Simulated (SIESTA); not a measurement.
The system is HgF2.

```
Hg F
1.0
     0.00000    2.77000    2.77000
     2.77000    0.00000    2.77000
     2.77000    2.77000    0.00000
Hg F
1 2
Cartesian
  0.0000 0.0000 0.0000
  4.1550 4.1550 4.1550
  1.3850 1.3850 1.3850
```

Program: SIESTA 5.4.2. Alike in all runs: task band structure; no spin polarisation; cell as given; k mesh 8 × 8 × 8; smearing fermi-dirac 0.05 eV; grid cutoff 800 Ry; energy shift 0.003 Ry.

**Question.** Order these runs on this cell by their pressure, lowest first.
A. level PBEsol; potentials or basis PseudoDojo 0.4 standard (PBEsol files), DZP (energy shift 0.003 Ry; two zetas on semicore shells)
B. level BLYP; potentials or basis PseudoDojo 0.4 standard (PBE files), DZP (energy shift 0.003 Ry; two zetas on semicore shells)
C. level AM05; potentials or basis PseudoDojo 0.4 standard (PBEsol files), DZP (energy shift 0.003 Ry; two zetas on semicore shells)
D. level LDA; potentials or basis PseudoDojo 0.4 standard (LDA files), DZP (energy shift 0.003 Ry; two zetas on semicore shells)

**Answer.** D (-5.8 GPa), A (-0.8 GPa), C (0.7 GPa), B (8.6 GPa).

Caveats: short orbitals over semicore shells can move pressures by several GPa; the basis of atomic orbitals isn't converged, which shifts pressures, moduli and gaps; the potentials were made for another functional, which shifts forces and pressure (some runs).

Wall-clock times with 3 atoms in the input: LDA band structure, 20 s; PBEsol band structure, 20 s; BLYP band structure, 22 s; AM05 band structure, 2.5 min. They ran on one thread of Arm Neoverse V2. Launch command of the longest: `siesta HgF2.fdf > HgF2.out 2>&1`. This isn't a like-for-like benchmark. The hosts were shared with other jobs, which can slow a run.
